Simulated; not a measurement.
## How far is PAW off for NiS?

```
CELL_PARAMETERS angstrom
3.43867 0.00000 0.00000
-1.71934 2.97798 0.00000
0.00000 0.00000 5.18159
ATOMIC_POSITIONS crystal
Ni 0.00000 0.00000 0.50000
Ni 0.00000 0.00000 0.00000
S 0.33333 0.66667 0.75000
S 0.66667 0.33333 0.25000
```

Atom numbers follow the list: Ni1, Ni2, S3, S4.

Structure from Materials Project entry mp-594 (possibly hypothetical), not relaxed further.

Spin polarisation is left out, and whether a magnetic state lies lower isn't shown here.

Methods: DFT, r2SCAN, PAW with the program's default frozen-core files, scalar-relativistic; DFT, r2SCAN, all-electron PAW with datasets made for the crystal, scalar-relativistic; DFT, r2SCAN, all-electron LAPW, scalar-relativistic.

For PAW: a Γ-centred 14×14×8 k mesh, Fermi–Dirac smearing of 0.08 eV, cutoff 500 eV, no spin polarisation; the PAW files were made with PBE, and the program remakes their frozen cores for this functional. The crystal-made all-electron datasets (AE datasets) take a cutoff of 300 eV at this cell. LAPW targets a basis error of 1 meV/atom. The runs share mesh, smearing and spin set-up. Plane-wave (PAW) pressures include the program's estimate of the Pulay term.

Stress and pressure are positive in compression.

In a metal, gradients converge slowly with the k mesh: the values move by tens of per cent from one mesh to another, at times in sign, so only the comparison on one mesh counts.

Levels count from the Fermi level.

```json
{"quantity": "pressure (GPa)", "PAW": "-1.05", "AE datasets": "-1.05", "LAPW": "-1.06"}
{"quantity": "stress xx (GPa)", "PAW": "-1.59", "AE datasets": "-1.60", "LAPW": "-1.61"}
{"quantity": "stress zz (GPa)", "PAW": "0.03", "AE datasets": "0.06", "LAPW": "0.05"}
{"quantity": "highest filled level at Γ (eV)", "PAW": "-0.508", "AE datasets": "-0.508", "LAPW": "-0.508"}
{"quantity": "lowest empty level at Γ (eV)", "PAW": "1.574", "AE datasets": "1.573", "LAPW": "1.573"}
{"quantity": "highest filled level at H (eV)", "PAW": "-1.376", "AE datasets": "-1.373", "LAPW": "-1.373"}
{"quantity": "lowest empty level at H (eV)", "PAW": "1.467", "AE datasets": "1.466", "LAPW": "1.466"}
{"quantity": "highest filled level at A (eV)", "PAW": "-1.724", "AE datasets": "-1.723", "LAPW": "-1.723"}
{"quantity": "lowest empty level at A (eV)", "PAW": "0.583", "AE datasets": "0.583", "LAPW": "0.583"}
{"quantity": "field gradient Vzz at S3 (10²¹ V/m²)", "PAW": "-1.21", "AE datasets": "-1.23", "LAPW": "–"}
```

PAW's pressure differs from the LAPW value by about 0.01 GPa or less. Datasets made for the crystal and LAPW share parts of one code, so their agreement isn't an independent check.

Time and hardware: 3 timed runs behind this (inputs of 4 atoms) took 66 s to 2.3 min of wall time each, on one thread (processor not recorded). The program was a development build.
